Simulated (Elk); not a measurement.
## Eigenvalues along a path: LuSb

```
cell (Å)
  0.0000 3.0393 3.0393
  3.0393 0.0000 3.0393
  3.0393 3.0393 0.0000
atom  nuclear charge  fractional position
  1  71.00  0.0000 0.0000 0.0000
  2  51.00  0.5000 0.5000 0.5000
```

The cell is Materials Project entry mp-516, used as a structure alone.

Computed with Elk 11.2.3 (with local patches); functional PBEsol, scalar-relativistic. Settings: a Γ-centred 9×9×9 k mesh, Fermi–Dirac smearing of 0.054 eV, R·Kmax = 7.5, lmax = 8, sphere radii Lu 2.82, Sb 2.62 bohr, no spin polarisation. Methods: all-electron APW+lo with Dirac cores.

Spin–orbit coupling is left out of the bands (the Dirac cores keep it), which matters for the heavy atoms. Elk's basis wasn't converged run by run.

Path points, in fractions of the reciprocal vectors: Γ (0.000, 0.000, 0.000), X (0.500, 0.000, 0.500), U (0.625, 0.250, 0.625), K (0.375, 0.375, 0.750), L (0.500, 0.500, 0.500), W (0.500, 0.250, 0.750). The distance column jumps between branches of the path. Levels in eV from the Fermi level; bands 10 to 26, counted from the lowest band of the run. The gap is zero.

```
# k(1/Å) point b10 b11 b12 b13 b14 b15 b16 b17 b18 b19 b20 b21 b22 b23 b24 b25 b26
0.000 Γ -10.46 -5.38 -5.38 -5.38 -5.36 -5.34 -5.34 -5.34 0.79 0.79 0.79 1.16 1.16 1.16 1.90 1.90 3.49
0.098 - -10.42 -5.37 -5.37 -5.37 -5.36 -5.34 -5.34 -5.34 0.22 0.50 0.50 1.10 1.50 1.50 1.92 2.27 3.81
0.197 - -10.32 -5.38 -5.37 -5.37 -5.36 -5.34 -5.34 -5.34 -0.65 0.13 0.13 0.94 1.97 2.01 2.01 2.60 4.73
0.295 - -10.16 -5.37 -5.37 -5.37 -5.36 -5.34 -5.34 -5.34 -1.48 -0.18 -0.18 0.71 2.05 2.54 2.54 2.80 5.96
0.394 - -9.95 -5.37 -5.37 -5.37 -5.36 -5.34 -5.34 -5.34 -2.18 -0.43 -0.43 0.46 2.16 2.96 3.06 3.06 7.19
0.492 - -9.72 -5.37 -5.37 -5.36 -5.35 -5.34 -5.34 -5.34 -2.75 -0.63 -0.63 0.21 2.29 3.09 3.50 3.50 6.51
0.591 - -9.48 -5.36 -5.36 -5.35 -5.35 -5.34 -5.34 -5.34 -3.15 -0.77 -0.77 -0.02 2.44 3.09 3.82 3.82 5.71
0.689 - -9.27 -5.36 -5.36 -5.35 -5.35 -5.34 -5.34 -5.34 -3.38 -0.86 -0.86 -0.22 2.57 2.84 3.99 3.99 5.28
0.788 - -9.11 -5.36 -5.36 -5.35 -5.35 -5.34 -5.34 -5.34 -3.46 -0.91 -0.91 -0.37 2.35 2.70 4.03 4.03 5.23
0.886 - -9.01 -5.36 -5.36 -5.35 -5.35 -5.34 -5.34 -5.34 -3.43 -0.94 -0.94 -0.48 1.87 2.79 4.01 4.01 5.33
0.984 - -8.96 -5.37 -5.37 -5.35 -5.34 -5.34 -5.34 -5.34 -3.38 -0.95 -0.95 -0.53 1.58 2.84 3.99 3.99 5.43
1.034 X -8.95 -5.37 -5.37 -5.35 -5.34 -5.34 -5.34 -5.34 -3.37 -0.95 -0.95 -0.54 1.54 2.85 3.99 3.99 5.44
1.079 - -8.95 -5.37 -5.37 -5.35 -5.34 -5.34 -5.34 -5.34 -3.37 -1.10 -0.96 -0.42 1.59 2.87 3.98 3.99 5.44
1.171 - -8.92 -5.37 -5.36 -5.35 -5.35 -5.34 -5.34 -5.34 -3.34 -1.69 -1.06 -0.07 1.95 3.07 3.91 3.98 5.47
1.262 - -8.86 -5.37 -5.36 -5.35 -5.35 -5.34 -5.34 -5.34 -3.27 -2.34 -1.21 0.26 2.49 3.44 3.78 3.98 5.54
1.353 - -8.80 -5.37 -5.36 -5.35 -5.35 -5.34 -5.34 -5.34 -3.17 -2.94 -1.39 0.62 2.98 3.59 3.92 3.96 5.69
1.399 U -8.77 -5.37 -5.35 -5.35 -5.35 -5.34 -5.34 -5.33 -3.21 -3.10 -1.47 0.82 3.16 3.48 3.94 4.20 5.79
2.032 K -8.77 -5.37 -5.35 -5.35 -5.35 -5.34 -5.34 -5.33 -3.21 -3.10 -1.47 0.82 3.16 3.48 3.94 4.20 5.79
2.132 - -8.73 -5.36 -5.35 -5.35 -5.35 -5.34 -5.34 -5.33 -3.68 -2.93 -1.63 1.31 3.21 3.38 3.88 4.86 5.91
2.231 - -8.76 -5.36 -5.35 -5.35 -5.35 -5.34 -5.34 -5.33 -3.95 -2.72 -1.72 1.88 2.91 3.41 3.78 5.58 5.69
2.331 - -8.88 -5.36 -5.35 -5.35 -5.35 -5.35 -5.34 -5.33 -3.98 -2.45 -1.74 2.44 2.60 3.34 3.62 5.25 6.33
2.431 - -9.10 -5.36 -5.36 -5.35 -5.35 -5.35 -5.34 -5.34 -3.78 -2.15 -1.68 2.30 2.79 3.27 3.40 4.97 7.11
2.530 - -9.36 -5.37 -5.36 -5.35 -5.35 -5.35 -5.34 -5.34 -3.38 -1.79 -1.53 2.02 2.75 3.12 3.13 5.22 6.80
2.630 - -9.65 -5.37 -5.36 -5.35 -5.35 -5.35 -5.34 -5.34 -2.83 -1.39 -1.29 1.77 2.54 2.82 2.83 5.79 5.83
2.730 - -9.92 -5.38 -5.37 -5.36 -5.36 -5.34 -5.34 -5.34 -2.15 -0.96 -0.95 1.56 2.21 2.52 2.57 4.82 6.10
2.829 - -10.14 -5.38 -5.37 -5.37 -5.36 -5.34 -5.34 -5.34 -1.39 -0.54 -0.49 1.38 1.88 2.18 2.39 3.89 5.46
2.929 - -10.32 -5.38 -5.37 -5.37 -5.36 -5.34 -5.34 -5.34 -0.57 -0.05 -0.01 1.26 1.61 1.83 2.23 3.04 4.55
3.029 - -10.42 -5.38 -5.37 -5.37 -5.36 -5.34 -5.34 -5.34 0.25 0.47 0.47 1.18 1.39 1.45 2.04 2.29 3.79
3.128 Γ -10.46 -5.38 -5.38 -5.38 -5.36 -5.34 -5.34 -5.34 0.79 0.79 0.79 1.16 1.16 1.16 1.90 1.90 3.49
3.223 - -10.43 -5.38 -5.37 -5.37 -5.36 -5.34 -5.34 -5.34 0.28 0.50 0.50 1.26 1.26 1.41 2.17 2.17 3.75
3.317 - -10.33 -5.38 -5.37 -5.37 -5.36 -5.34 -5.34 -5.34 -0.49 0.04 0.04 1.39 1.39 1.57 2.73 2.73 4.40
3.411 - -10.17 -5.38 -5.37 -5.37 -5.36 -5.34 -5.34 -5.34 -1.31 -0.41 -0.41 1.57 1.57 1.65 3.40 3.40 5.18
3.505 - -9.96 -5.38 -5.36 -5.36 -5.36 -5.34 -5.34 -5.34 -2.12 -0.81 -0.81 1.72 1.79 1.79 4.09 4.09 5.84
3.600 - -9.71 -5.38 -5.36 -5.36 -5.35 -5.34 -5.34 -5.34 -2.87 -1.15 -1.15 1.82 2.07 2.07 4.79 4.79 5.88
3.694 - -9.43 -5.38 -5.35 -5.35 -5.35 -5.35 -5.35 -5.34 -3.56 -1.44 -1.44 1.99 2.38 2.38 5.33 5.42 5.42
3.788 - -9.15 -5.37 -5.35 -5.35 -5.35 -5.35 -5.35 -5.34 -4.16 -1.65 -1.65 2.23 2.70 2.70 4.66 5.88 5.88
3.882 - -8.90 -5.36 -5.35 -5.35 -5.35 -5.34 -5.34 -5.34 -4.62 -1.79 -1.79 2.54 3.00 3.00 4.02 6.00 6.00
3.976 - -8.76 -5.35 -5.35 -5.35 -5.34 -5.34 -5.34 -5.32 -4.90 -1.87 -1.87 2.93 3.18 3.18 3.47 5.92 5.92
4.024 L -8.74 -5.35 -5.35 -5.35 -5.34 -5.34 -5.34 -5.32 -4.94 -1.88 -1.88 3.08 3.21 3.21 3.30 5.90 5.90
4.072 - -8.74 -5.35 -5.35 -5.35 -5.34 -5.34 -5.34 -5.32 -4.92 -1.89 -1.87 3.05 3.10 3.21 3.43 5.87 5.88
4.170 - -8.74 -5.35 -5.35 -5.35 -5.34 -5.34 -5.34 -5.32 -4.83 -1.98 -1.85 2.87 2.88 3.24 3.85 5.67 5.75
4.267 - -8.74 -5.36 -5.35 -5.35 -5.34 -5.34 -5.34 -5.32 -4.64 -2.15 -1.82 2.55 2.73 3.30 4.34 5.32 5.59
4.365 - -8.73 -5.36 -5.35 -5.35 -5.34 -5.34 -5.34 -5.32 -4.37 -2.34 -1.82 2.22 2.63 3.37 4.70 4.86 5.61
4.462 - -8.73 -5.36 -5.35 -5.35 -5.35 -5.34 -5.34 -5.33 -4.02 -2.52 -1.88 1.98 2.57 3.39 4.38 4.72 6.06
4.560 - -8.73 -5.36 -5.35 -5.35 -5.35 -5.34 -5.34 -5.33 -3.63 -2.67 -2.07 1.92 2.53 3.21 4.07 4.60 6.68
4.657 - -8.73 -5.36 -5.36 -5.35 -5.35 -5.34 -5.34 -5.33 -3.20 -2.76 -2.37 2.05 2.50 2.82 3.99 4.51 7.25
4.754 W -8.72 -5.36 -5.36 -5.36 -5.35 -5.35 -5.35 -5.33 -2.80 -2.80 -2.74 2.26 2.49 2.49 3.99 4.47 7.51
4.848 - -8.74 -5.36 -5.36 -5.35 -5.35 -5.34 -5.34 -5.33 -3.00 -2.63 -2.55 1.91 2.25 3.01 3.99 4.41 6.78
4.942 - -8.80 -5.36 -5.36 -5.35 -5.35 -5.34 -5.34 -5.33 -3.15 -2.34 -2.24 1.30 2.20 3.43 3.99 4.15 6.01
5.036 - -8.86 -5.36 -5.36 -5.35 -5.34 -5.34 -5.34 -5.34 -3.26 -1.90 -1.89 0.69 2.10 3.64 3.72 3.99 5.61
5.130 - -8.92 -5.37 -5.36 -5.35 -5.34 -5.34 -5.34 -5.34 -3.33 -1.49 -1.40 0.11 1.87 3.13 3.90 3.99 5.47
5.224 - -8.95 -5.37 -5.37 -5.35 -5.34 -5.34 -5.34 -5.34 -3.37 -1.07 -1.01 -0.41 1.59 2.88 3.98 3.99 5.44
5.271 X -8.95 -5.37 -5.37 -5.35 -5.34 -5.34 -5.34 -5.34 -3.37 -0.95 -0.95 -0.54 1.54 2.85 3.99 3.99 5.44
```

Run time: the Elk run behind this (2 atoms in its input) took 27 s of wall time on one thread of Arm Neoverse V2. The command was `OMP_NUM_THREADS=1 elk`. The host was shared with other jobs, which can slow a run.
